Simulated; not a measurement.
NaFeO2:

```xyz
4
Lattice="1.5090 0.8712 5.3371 -1.5090 0.8712 5.3371 0.0000 -1.7424 5.3371" Properties=species:S:1:pos:R:3 pbc="T T T"
Fe    0.0000    0.0000    8.0056
Na    0.0000    0.0000    0.0000
O     0.0000    0.0000    3.7604
O     0.0000    0.0000   12.2508
```

The cell is a database's computed one.

Base run:

| Property | Result |
| --- | --- |
| Program | unnamed code |
| Functional | PBE |
| Potentials or basis | built-in PAW |
| Cutoff | 420 eV (not typed: the program's choice for these potentials) |
| k mesh | 7 × 7 × 7 |
| Occupations | fermi-dirac, width 0.05 eV |
| Spin | collinear spin, ferromagnetic start |
| Starting moments | [3.0, 0.0, 0.0, 0.0] μB |
| Hubbard terms | Fe d U = 5 eV |

Its results: band gap on the k mesh 1.77 eV, indirect (least direct gap 1.94 eV); pressure 7.4 GPa; net moment 5.00 μB per cell; site moments Fe +3.97; Na +0.01; O +0.31 μB; largest force 0.203 eV/Å.

Problem. The run is repeated on the same cell with these changes: hubbard terms from Fe d U = 5 eV to Fe d U = 6 eV. What comes out?

Solution. Band gap on the k mesh 2.12 eV, indirect (least direct gap 2.29 eV); pressure 7.8 GPa; net moment 5.00 μB per cell; site moments Fe +4.00; Na +0.01; O +0.29 μB; largest force 0.205 eV/Å.

Caveats: the magnetic or orbital state may not be the lowest; odd divisions of the mesh miss points on the zone boundary, where band edges often lie, so the gap on the mesh can be too wide; a cell with one magnetic atom can't hold antiferromagnetic order, which such compounds often take.

A k mesh can miss the band edges.

Run times: of two timed runs behind this (inputs of 4 atoms), the shorter took 9.8 s of wall time and the longer 10 s, on 2 threads of Arm Neoverse V1. Launch command: `dft run input.yaml --threads 2 --pin off --max-ram 5632MiB --backend cpu --events-out ev --progress --plain --runs-dir out`. The hosts were shared with other jobs. The program was a development build.
